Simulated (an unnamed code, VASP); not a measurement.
ZnSe in VASP and in the unnamed code

INCAR

```
SYSTEM = ZnSe
PREC = Accurate
ENCUT = 600
EDIFF = 1E-6
ISMEAR = 0
SIGMA = 0.02
LREAL = .False.
LASPH = .True.
NELM = 80
ALGO = Normal
ISIF = 3
LWAVE = .False.
LCHARG = .False.
GGA = PE
IBRION = 2
NSW = 100
EDIFFG = -0.005
```

The input KPOINTS:

```
Automatic mesh
0
Gamma
  8 8 8
  0 0 0
```

Contents of POSCAR:

```
ZnSe
1.0
    0.0000000000      2.8324425400      2.8324425400
    2.8324425400      0.0000000000      2.8324425400
    2.8324425400      2.8324425400      0.0000000000
Zn Se
1 1
Direct
    0.0000000000      0.0000000000      0.0000000000
    0.2500000000      0.2500000000      0.2500000000
```

Input for the unnamed code:

```yaml
crystal:
  lattice:
    - [0.0, 2.83244254, 2.83244254]
    - [2.83244254, 0.0, 2.83244254]
    - [2.83244254, 2.83244254, 0.0]
  atoms:
    - { symbol: Zn, position: [0.0, 0.0, 0.0] }
    - { symbol: Se, position: [0.25, 0.25, 0.25] }
basis:
  ecutwfc: 420
kpoints:
  mp_grid: { grid: [8, 8, 8] }
hamiltonian:
  xc: pbe
scf:
  occupations: { method: gaussian, width: 0.02 }
output:
  forces: true
  stress: true
  eigenvalues: true
relax:
  adjacent_minimum: "off"
  f_tol: 0.005
  max_steps: 80
  cell: { stress_tol: 0.05 }
```

The cell is a database's computed one.

Alike in both runs: task relaxation of cell and atoms; functional PBE; k mesh 8 × 8 × 8; occupations gaussian, width 0.02 eV; no spin polarisation.

|  | VASP | unnamed code |
| --- | --- | --- |
| version | VASP 6.6.1 | unnamed code |
| potentials or method | VASP PAW PBE potentials, release 64 (Zn, Se) | scalar-relativistic, plane waves, PAW |
| plane-wave cutoff (eV) | 600 | 420 |
| valence electrons in the cell | 18 | 28 |

|  | VASP | unnamed code | unnamed code less VASP |
| --- | --- | --- | --- |
| gap on the k mesh at the Fermi level, each at its own relaxed structure (eV) | 1.14 | 1.15 | +0.017 |
| relaxed volume (Å³/atom) | 23.65 | 23.54 | -0.108 |
| relaxed cell length with the largest relative difference (Å) | 4.059 | 4.053 | -0.0062 |
| energy change over the relaxation (meV/atom) | -7 | -5 | +1.1 |

The two sets of potentials don't hold the same shells in valence.

Run times:

|  | VASP | unnamed code |
| --- | --- | --- |
| wall time | not given | 5.2 s |
| run on | 1 core | 4 threads |
| processor | Intel Xeon Platinum 8488C (Sapphire Rapids) | Arm Neoverse N1 |
| launch command | `mpirun -np 1 vasp_std > vasp.out` | `dft run input.yaml --threads 4 --pin off --max-ram 8192MiB --backend cpu --events-out ev --progress --plain --runs-dir out` |

Each time is that of a single run on a shared host, so it is rough. The unnamed code's time covers its whole relaxation, of 4 steps. The unnamed code was a development build. These times show the scale of the cost.
